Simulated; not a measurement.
# LaGaO3: the cell at several levels of theory

Aim: relax LaGaO3, database structure with PBE, r2SCAN, PBEsol and LDA and see how far the functionals disagree on the cell.

The runs shown are made with an electronic-structure code. PAW datasets, plane waves, zero pressure. No spin polarisation and no zero-point or thermal motion.

### Step 1. The system as given

Space group Pm-3m (No. 221), cubic; a = 3.913 Å in the conventional setting, 11.99 Å³ an atom. Near La stand 12 O at 2.77 Å; near Ga stand 6 O at 1.96 Å; near O stand 2 Ga at 1.96 Å and 4 La at 2.77 Å.

As a file:

Space group Pm-3m (No. 221). a = 3.913 Å, b = 3.913 Å, c = 3.913 Å, α = 90.00°, β = 90.00°, γ = 90.00°
| atom | site | symmetry | x | y | z |
| --- | --- | --- | --- | --- | --- |
| La | 1b | m-3m | 0.5000 | 0.5000 | 0.5000 |
| Ga | 1a | m-3m | 0.0000 | 0.0000 | 0.0000 |
| O | 3d | 4/mm.m | 0.0000 | 0.5000 | 0.0000 |

### Step 2. PBE: cell and atoms

input.yaml reads:

```yaml
crystal:
  lattice:
    - [3.913456, 0.0, 0.0]
    - [0.0, 3.913456, 0.0]
    - [0.0, 0.0, 3.913456]
  atoms:
    - { symbol: La, position: [0.5, 0.5, 0.5] }
    - { symbol: Ga, position: [0.0, 0.0, 0.0] }
    - { symbol: O, position: [0.0, 0.5, 0.0] }
    - { symbol: O, position: [0.0, 0.0, 0.5] }
    - { symbol: O, position: [0.5, 0.0, 0.0] }
kpoints:
  mp_grid: { grid: [6, 6, 6] }
hamiltonian:
  xc: pbe
scf:
  occupations: { method: fermi_dirac, width: 0.02 }
relax:
  f_tol: 0.005
  cell: {}
```

Run with:

```sh
$ dft run input.yaml --threads 4 --pin off --max-ram 5529MiB --backend cpu --events-out ev --progress --plain --runs-dir out
```

Output (excerpt; [...] marks lines left out):

```text
Warning: RAYON_NUM_THREADS=4 ignored (pool sized by the plan → 4); use --threads N
[...]
Pseudopotentials: kind: paw
Pseudopotential: La, paw, valence charge 11, recommended cutoff 420 eV (normal), La.paw
Pseudopotential: Ga, paw, valence charge 13, recommended cutoff 420 eV (normal), Ga.paw
Pseudopotential: O, paw, valence charge 6, recommended cutoff 420 eV (normal), O.paw
Functional definition: PBE
[...]
Crystal: 5 atoms, lattice volume = 59.935 Å³
Basis set: ecut = 420 eV, 1189 PW (Γ), exchange–correlation on 54×54×54 points (8 copies of the dense FFT grid, shifted against one another)
Bands: 26, of which v1, the nominal top of the filled ones, is band 21 counted from 1 (20 counted from 0)
Symmetry: 48 space group operations
[...]
--- Relaxed structure (2 steps of the walk, 2 accepted, 1 SCFs on fresh bases) ---
  F+E_penalty+E_count = -11740.95219133 eV   max|allowed force component| = 2.314e-30 eV/Å   (the final SCF, on the basis selected at the relaxed cell)
  cell:  # Å, volume = 59.9577 Å³
    - [3.9139466889424184, 1.6049416203226965e-35, 8.024708101613482e-36]
    - [1.6049416203226965e-35, 3.9139466889424184, 8.024708101613482e-36]
    - [8.024708101613482e-36, 8.024708101613482e-36, 3.9139466889424184]
  atoms:
    - { symbol: La, position: [0.5, 0.5, 0.5] }
    - { symbol: Ga, position: [2.114622019460268e-37, 9.211421675679196e-39, 4.004965945947478e-39] }
    - { symbol: O, position: [-4.485561859461179e-38, 0.5, 4.004965945947505e-39] }
    - { symbol: O, position: [-4.485561859461162e-38, 2.52312854594693e-38, 0.5] }
    - { symbol: O, position: [0.5, 3.203972756757937e-39, 4.004965945947505e-39] }
```

It took 1.9 s on 4 threads of Arm Neoverse V1, shared host; peak memory 0.4 GiB.

The steps:

| step | energy change (meV/atom) | largest force (eV/Å) | pressure (GPa) | volume (Å³/atom) |
| --- | --- | --- | --- | --- |
| 1 | 0.0 | 0.0000 | 0.07 | 11.987 |
| 2 | 0.0 | 0.0000 | 0.01 | 11.992 |
| 3 | 0.0 | 0.0000 | 0.01 | 11.992 |

The table lists every geometry solved, with passes on a fresh basis, whose energies don't compare exactly with the rows above.

|  | before | after | change |
| --- | --- | --- | --- |
| a (Å) | 3.913 | 3.914 | +0.01 % |
| volume (Å³/atom) | 11.987 | 11.992 | +0.04 % |
| shortest distance (Å) | 1.957 | 1.957 | +0.01 % |
| space group | Pm-3m | Pm-3m | same |

### Step 3. r2SCAN: cell and atoms

The cell of step 2 is the starting point.

Changes to input.yaml since step 2:

```diff
@@ -2,5 +2,5 @@
   lattice:
-    - [3.913456, 0.0, 0.0]
-    - [0.0, 3.913456, 0.0]
-    - [0.0, 0.0, 3.913456]
+    - [3.9139466889, 0.0, 0.0]
+    - [0.0, 3.9139466889, 0.0]
+    - [0.0, 0.0, 3.9139466889]
   atoms:
@@ -14,3 +14,3 @@
 hamiltonian:
-  xc: pbe
+  xc: r2scan
 scf:
```

Run with:

```sh
$ dft run input.yaml --threads 4 --pin off --max-ram 5529MiB --backend cpu --events-out ev --progress --plain --runs-dir out
```

Output:

```text
Warning: RAYON_NUM_THREADS=4 ignored (pool sized by the plan → 4); use --threads N
Engine: dft, aarch64-unknown-linux-gnu
Pseudopotentials: kind: paw
Pseudopotential: La, paw, valence charge 11, recommended cutoff 500 eV (meta_gga), La.paw
Pseudopotential: Ga, paw, valence charge 13, recommended cutoff 500 eV (meta_gga), Ga.paw
Pseudopotential: O, paw, valence charge 6, recommended cutoff 500 eV (meta_gga), O.paw
Functional definition: r2SCAN
  parameter k0 = 0.174
  parameter k1 = 0.065
  parameter a1 = 4.9479
  exchange = r2scan_x(k0 = k0, k1 = k1, a1 = a1)
  correlation = r2scan_c
Crystal: 5 atoms, lattice volume = 59.958 Å³
Basis set: ecut = 500 eV, 1503 PW (Γ), exchange–correlation on 120×120×120 points (64 copies of the dense FFT grid, shifted against one another)
Bands: 26, of which v1, the nominal top of the filled ones, is band 21 counted from 1 (20 counted from 0)
Symmetry: 48 space group operations
Space group: Pm-3m (ITA 221), of the structure as read, at distance tolerance 3.9e-5 Å
k-points: 20 of 216
Non-local potential: La, projectors of the file, l = 0: 3, l = 1: 2, l = 2: 2, l = 3: 3
Non-local potential: Ga, projectors of the file, l = 0: 2, l = 1: 2, l = 2: 3, l = 3: 1
Non-local potential: O, projectors of the file, l = 0: 2, l = 1: 2, l = 2: 1
PAW form: soft (Blöchl's): semilocal exchange-correlation on the pseudo side does not see the compensation charge
PAW frozen core: La, regenerated for the run's functional (the file was generated under x = pbe(κ = 0.804, μ = 0.2195149727645171), c = pbe(β = 0.06672455060314922))
PAW frozen core: Ga, regenerated for the run's functional (the file was generated under x = pbe(κ = 0.804, μ = 0.2195149727645171), c = pbe(β = 0.06672455060314922))
PAW frozen core: O, regenerated for the run's functional (the file was generated under x = pbe(κ = 0.804, μ = 0.2195149727645171), c = pbe(β = 0.06672455060314922))
PAW one-centre angular grid: La, 974 points (default); XC on 160 Gauss nodes
PAW one-centre angular grid: Ga, 590 points (default); XC on 160 Gauss nodes
PAW one-centre angular grid: O, 302 points (default); XC on 160 Gauss nodes
Initial density: superposition of atomic densities (neutral atoms: chi_scale 0, normalization atom), corrected by the library's trained network
Initial wavefunctions: pseudopotential atomic-orbital guess
Functional: x = r2scan, c = r2scan; τ floored in thin density (d = 2e-4 eV/Å³)
SCF iter   1: F=—  HF=-11767.387058 eV  |F-HF|=—  |Δ(HF+E_count)|=         —  Δρ=1.40e-2  dr2=1.33e-1  dr2_τ=1.95e-1  ethr=1.77e-3  ⟨swp⟩=4.8  Hψ=2205  notcnv=0
preconditioner: auto → Resta (q_TF=auto, 2.571 Å⁻¹)  ε∞=5.5  [insulator: Δε(μ)=4.106 eV  Ē_g=14.284 eV  σ=0.020 eV  W_gap=1.00  n_scr=18 (ndim 8)  ℏωp=30.3 eV  f_vac=0.000  D(μ)=0.00/eV (n_scr^D=0)  ε∞_Penn≈5.5]
SCF iter   2: F=—  HF=-11767.502442 eV  |F-HF|=—  |Δ(HF+E_count)|=   1.15e-1  Δρ=6.64e-3  dr2=2.37e-2  dr2_τ=1.92e-3  ethr=3.17e-4  ⟨swp⟩=3.0  Hψ=1175  notcnv=0  defer=15
SCF iter   3: F=—  HF=-11767.497833 eV  |F-HF|=—  |Δ(HF+E_count)|=   4.61e-3  Δρ=2.80e-3  dr2=2.00e-3  dr2_τ=1.96e-4  ethr=5.65e-5  ⟨swp⟩=3.4  Hψ=1120  notcnv=0  defer=15
SCF iter   4: F=—  HF=-11767.497522 eV  |F-HF|=—  |Δ(HF+E_count)|=   3.11e-4  Δρ=6.65e-4  dr2=3.23e-4  dr2_τ=4.37e-5  ethr=4.77e-6  ⟨swp⟩=2.1  Hψ=932  notcnv=0  defer=15
SCF iter   5: F=—  HF=-11767.497415 eV  |F-HF|=—  |Δ(HF+E_count)|=   1.07e-4  Δρ=2.56e-4  dr2=2.23e-5  dr2_τ=2.82e-6  ethr=7.70e-7  ⟨swp⟩=2.1  Hψ=959  notcnv=0  defer=15
SCF iter   6: F=—  HF=-11767.497429 eV  |F-HF|=—  |Δ(HF+E_count)|=   1.48e-5  Δρ=4.60e-5  dr2=7.14e-7  dr2_τ=7.70e-8  ethr=5.31e-8  ⟨swp⟩=2.0  Hψ=1020  notcnv=0  defer=15
SCF iter   7: F=-11767.497430 eV  HF=-11767.497430 eV  |F-HF|=3.66e-9  |Δ(HF+E_count)|=   5.74e-7  Δρ=6.03e-6  dr2=2.35e-8  dr2_τ=1.11e-9  ethr=2.38e-10  ⟨swp⟩=4.3  Hψ=1869  notcnv=0
SCF 1 converged in 7 iterations: F = -11767.497430 eV  dr2 = 2.35e-8
relax step   1: F+E_penalty+E_count = -11767.49743003 eV  Δ(F+E_penalty+E_count) = +0.000e0 eV  max|allowed force component| = 2.503e-29 eV/Å  Δτ_max = 0.0000 Å  P = -5.170 GPa  Ω = 59.958 Å³  (7 SCF iters, dr2 threshold 1.00e-7 eV, accepted)
Crystal: 5 atoms, lattice volume = 58.408 Å³
Initial density: handed on by an earlier stage of this run
Initial wavefunctions: those handed on with the density
iter 1 solved again at ethr=5.07e-6 eV; its pass at ethr=3.10e-3 eV (dr2=2.13e-3 eV) is discarded
SCF iter   1: F=—  HF=-11767.508557 eV  |F-HF|=—  |Δ(HF+E_count)|=         —  Δρ=2.44e-3  dr2=2.18e-3  dr2_τ=1.38e-2  ethr=5.07e-6  ⟨swp⟩=1.1  Hψ=3258  notcnv=0
preconditioner: auto → Resta (q_TF=auto, 2.582 Å⁻¹)  ε∞=6.0  [insulator: Δε(μ)=3.909 eV  Ē_g=13.807 eV  σ=0.020 eV  W_gap=1.00  n_scr=18 (ndim 8)  ℏωp=30.7 eV  f_vac=0.000  D(μ)=0.00/eV (n_scr^D=0)  ε∞_Penn≈6.0]
SCF iter   2: F=—  HF=-11767.525162 eV  |F-HF|=—  |Δ(HF+E_count)|=   1.66e-2  Δρ=1.25e-3  dr2=6.37e-4  dr2_τ=2.70e-5  ethr=5.07e-6  ⟨swp⟩=2.0  Hψ=1040  notcnv=0
SCF iter   3: F=—  HF=-11767.525197 eV  |F-HF|=—  |Δ(HF+E_count)|=   3.54e-5  Δρ=6.04e-4  dr2=1.37e-4  dr2_τ=1.78e-5  ethr=1.52e-6  ⟨swp⟩=2.0  Hψ=1019  notcnv=0
SCF iter   4: F=—  HF=-11767.525167 eV  |F-HF|=—  |Δ(HF+E_count)|=   3.03e-5  Δρ=2.20e-4  dr2=1.99e-5  dr2_τ=1.96e-6  ethr=3.26e-7  ⟨swp⟩=2.0  Hψ=932  notcnv=0
SCF iter   5: F=—  HF=-11767.525173 eV  |F-HF|=—  |Δ(HF+E_count)|=   6.56e-6  Δρ=6.93e-5  dr2=2.22e-6  dr2_τ=9.98e-8  ethr=4.73e-8  ⟨swp⟩=2.6  Hψ=929  notcnv=0
SCF iter   6: F=-11767.525174 eV  HF=-11767.525174 eV  |F-HF|=1.89e-7  |Δ(HF+E_count)|=   6.97e-7  Δρ=2.35e-5  dr2=2.65e-7  dr2_τ=2.50e-8  ethr=1.19e-9  ⟨swp⟩=4.5  Hψ=1868  notcnv=0
SCF 2 converged in 6 iterations: F = -11767.525174 eV  dr2 = 2.65e-7
relax step   2: F+E_penalty+E_count = -11767.52517379 eV  Δ(F+E_penalty+E_count) = -2.774e-2 eV  max|allowed force component| = 2.235e-30 eV/Å  Δτ_max = 0.0000 Å  P = -0.260 GPa  Ω = 58.408 Å³  energy of the carried Pulay correction = +9.009e-4 eV  (6 SCF iters, dr2 threshold 5.00e-7 eV, accepted)
Crystal: 5 atoms, lattice volume = 58.328 Å³
Basis set: ecut = 500 eV, 1419 PW (Γ), exchange–correlation on 120×120×120 points (64 copies of the dense FFT grid, shifted against one another)
iter 1 solved again at ethr=1.50e-8 eV; its pass at ethr=3.10e-3 eV (dr2=6.31e-6 eV) is discarded
SCF iter   1: F=—  HF=-11767.525237 eV  |F-HF|=—  |Δ(HF+E_count)|=         —  Δρ=1.15e-4  dr2=4.86e-6  dr2_τ=3.77e-5  ethr=1.50e-8  ⟨swp⟩=2.2  Hψ=3179  notcnv=0
preconditioner: auto → Resta (q_TF=auto, 2.583 Å⁻¹)  ε∞=6.0  [insulator: Δε(μ)=3.893 eV  Ē_g=13.788 eV  σ=0.020 eV  W_gap=1.00  n_scr=18 (ndim 8)  ℏωp=30.8 eV  f_vac=0.000  D(μ)=0.00/eV (n_scr^D=0)  ε∞_Penn≈6.0]
SCF iter   2: F=—  HF=-11767.525284 eV  |F-HF|=—  |Δ(HF+E_count)|=   4.68e-5  Δρ=6.58e-5  dr2=1.86e-6  dr2_τ=6.73e-8  ethr=1.16e-8  ⟨swp⟩=2.0  Hψ=940  notcnv=0
SCF iter   3: F=—  HF=-11767.525284 eV  |F-HF|=—  |Δ(HF+E_count)|=   9.90e-8  Δρ=3.37e-5  dr2=4.57e-7  dr2_τ=6.71e-8  ethr=4.42e-9  ⟨swp⟩=2.0  Hψ=919  notcnv=0
SCF iter   4: F=-11767.525284 eV  HF=-11767.525284 eV  |F-HF|=1.47e-8  |Δ(HF+E_count)|=   8.07e-8  Δρ=1.16e-5  dr2=5.89e-8  dr2_τ=5.00e-9  ethr=4.04e-10  ⟨swp⟩=4.3  Hψ=1859  notcnv=0
SCF 3 converged in 4 iterations: F = -11767.525284 eV  dr2 = 5.89e-8
relax step   3: F+E_penalty+E_count = -11767.52528354 eV  Δ(F+E_penalty+E_count) = -1.098e-4 eV  max|allowed force component| = 8.704e-30 eV/Å  Δτ_max = 0.0000 Å  P = +0.012 GPa  Ω = 58.328 Å³  energy of the carried Pulay correction = +9.480e-4 eV  (4 SCF iters, dr2 threshold 1.70e-7 eV, accepted)
Initial wavefunctions: pseudopotential atomic-orbital guess (no wavefunctions were taken with the density)
iter 1 solved again at ethr=5.32e-9 eV; its pass at ethr=3.10e-3 eV (dr2=2.23e-6 eV) is discarded
SCF iter   1: F=—  HF=-11767.524233 eV  |F-HF|=—  |Δ(HF+E_count)|=         —  Δρ=8.66e-5  dr2=5.69e-7  dr2_τ=1.67e-6  ethr=5.32e-9  ⟨swp⟩=3.8  Hψ=4110  notcnv=0
preconditioner: auto → Resta (q_TF=auto, 2.583 Å⁻¹)  ε∞=6.0  [insulator: Δε(μ)=3.892 eV  Ē_g=13.787 eV  σ=0.020 eV  W_gap=1.00  n_scr=18 (ndim 8)  ℏωp=30.8 eV  f_vac=0.000  D(μ)=0.00/eV (n_scr^D=0)  ε∞_Penn≈6.0]
SCF iter   2: F=—  HF=-11767.524234 eV  |F-HF|=—  |Δ(HF+E_count)|=   9.55e-7  Δρ=4.87e-5  dr2=2.55e-7  dr2_τ=1.36e-7  ethr=1.35e-9  ⟨swp⟩=2.9  Hψ=1002  notcnv=0
SCF iter   3: F=—  HF=-11767.524234 eV  |F-HF|=—  |Δ(HF+E_count)|=   2.66e-7  Δρ=8.27e-6  dr2=7.83e-9  dr2_τ=4.92e-9  ethr=6.07e-10  ⟨swp⟩=2.8  Hψ=1043  notcnv=0
SCF iter   4: F=—  HF=-11767.524234 eV  |F-HF|=—  |Δ(HF+E_count)|=   7.14e-9  Δρ=1.87e-6  dr2=1.62e-9  dr2_τ=1.15e-10  ethr=1.87e-11  ⟨swp⟩=2.0  Hψ=929  notcnv=0
SCF iter   5: F=—  HF=-11767.524234 eV  |F-HF|=—  |Δ(HF+E_count)|=  7.20e-10  Δρ=9.31e-7  dr2=3.95e-10  dr2_τ=6.45e-11  ethr=3.85e-12  ⟨swp⟩=2.0  Hψ=914  notcnv=0
SCF iter   6: F=-11767.524234 eV  HF=-11767.524234 eV  |F-HF|=3.64e-12  |Δ(HF+E_count)|=  2.91e-11  Δρ=3.50e-7  dr2=3.68e-11  dr2_τ=2.65e-12  ethr=1.00e-12  ⟨swp⟩=3.0  Hψ=2200  notcnv=0
SCF 4 converged in 6 iterations: F = -11767.524234 eV  dr2 = 3.68e-11
relax step   4: F+E_penalty+E_count = -11767.52423415 eV  Δ(F+E_penalty+E_count) = +1.049e-3 eV  max|allowed force component| = 1.471e-29 eV/Å  Δτ_max = 0.0000 Å  P = +0.023 GPa  Ω = 58.328 Å³  stress off target by 2.26e-2 GPa  SCF on the basis re-selected at this cell (its energy is not comparable with the rows above)  (6 SCF iters)
basis re-selected at this cell: Δ(F+E_penalty+E_count) = +1.049e-3 eV, ΔP = +0.011 GPa vs the last step (what re-selecting the basis moved, of the pressure what is left beyond the Pulay correction that the steps carried, after the strain that the cell walked since its last selection, with what the two solves' SCF thresholds leave and, on support functions, any second-order correction that the steps lacked; it is no measure of the basis error at this ecutwfc). This SCF's stress stands 2.26e-2 GPa from its target on what of the cell is left free (relax.cell.stress_tol is 5.00e-2 GPa) and its largest allowed force component is 1.47e-29 eV/Å (relax.f_tol is 5.00e-3 eV/Å): within both
SCF converged after 6 iterations
Free energy (F): -11767.524234 eV
Harris-Foulkes:  -11767.524234 eV  (|F-HF|=3.64e-12)
Internal energy: -11767.524234 eV  (E = F + TS)
E sigma→0 (E₀):  -11767.524234 eV
Fermi energy:    13.281298 eV
--- Per-component energies (eV) ---
  E_band       = 50.929958
  E_kinetic    = 840.330855
  E_local      = -2991.526922  (includes V_loc(G=0)·N_el)
  E_nonlocal   = 674.754283
  E_hartree    = 1327.392548
  E_xc         = -416.165964
  E_vxc        = -538.208159  (∫ρ·V_xc dr)
  E_paw        = -7934.181272  (= ΣΔE_a)
  E_vpaw       = -620.237779  (= ΣTr[D̂ρ^β])
  E_aug_tail   = 0.003284  (compensation charges beyond the density's cutoff)
  E_vtau       = 31.029342  (kinetic-family band-sum trace: ∫τ·v_τ [+ j·A + Jᵃ·Aᵃ] dr)
  E_ewald      = -3267.450667
  E_core_change = -0.680380  (= ΣΔE_core)
  E_smearing   = -0.000000  (= −TS)
  E_closure    = -0.000000  (closes the sum)
  Σ components = -11767.524234   (vs F -11767.524234, Δ=0.00e0)
--- Forces (eV/Å), atoms counted from 1 ---
  atom   1  La     0.00000000     0.00000000     0.00000000
  atom   2  Ga    -0.00000000     0.00000000     0.00000000
  atom   3  O      0.00000000     0.00000000    -0.00000000
  atom   4  O      0.00000000     0.00000000    -0.00000000
  atom   5  O     -0.00000000    -0.00000000    -0.00000000
  max |Σ_I F_I| component: 2.11e-29 eV/Å
--- Stress (GPa, compression-positive) ---
        0.022575       0.000000      -0.000000
        0.000000       0.022575       0.000000
       -0.000000       0.000000       0.022575
  P = ⅓ Tr σ = 0.0226 GPa (0.226 kbar)
--- Relaxed structure (3 steps of the walk, 3 accepted, 1 SCFs on fresh bases) ---
  F+E_penalty+E_count = -11767.52423415 eV   max|allowed force component| = 1.471e-29 eV/Å   (the final SCF, on the basis selected at the relaxed cell)
  cell:  # Å, volume = 58.3277 Å³
    - [3.8781520800886247, -3.912045199536573e-35, 3.209883240645393e-34]
    - [-3.912045199536573e-35, 3.8781520800886247, -6.419766481290786e-35]
    - [8.345696425678021e-34, -6.419766481290786e-35, 3.8781520800886247]
  atoms:
    - { symbol: La, position: [0.49999999999999994, 0.49999999999999994, 0.49999999999999994] }
    - { symbol: Ga, position: [-2.624365426130612e-35, 3.280456782663044e-36, 1.6402283913312715e-35] }
    - { symbol: O, position: [-2.624365426130018e-35, 0.49999999999999994, 1.640228391331283e-35] }
    - { symbol: O, position: [1.0497461704520034e-34, 3.280456782661034e-36, 0.49999999999999994] }
    - { symbol: O, position: [0.49999999999999994, 1.9682740695975685e-35, 3.2804567826625506e-35] }
```

It took 5.8 s on 4 threads of Arm Neoverse V1, shared host; peak memory 0.52 GiB.

The steps:

| step | energy change (meV/atom) | largest force (eV/Å) | pressure (GPa) | volume (Å³/atom) |
| --- | --- | --- | --- | --- |
| 1 | 0.0 | 0.0000 | -5.17 | 11.992 |
| 2 | -5.5 | 0.0000 | -0.26 | 11.682 |
| 3 | -5.6 | 0.0000 | 0.01 | 11.666 |
| 4 | -5.4 | 0.0000 | 0.02 | 11.666 |

Step 4 solves the same cell on a plane-wave basis chosen anew, so the energy can jump there without a move.

The table lists every geometry solved, with passes on a fresh basis, whose energies don't compare exactly with the rows above.

```
                       before   after   change
                a (Å)   3.914   3.878  -0.91 %
     volume (Å³/atom)  11.992  11.666  -2.72 %
shortest distance (Å)   1.957   1.939  -0.91 %
          space group   Pm-3m   Pm-3m     same
```

(Part 1 of 3 ends here.)
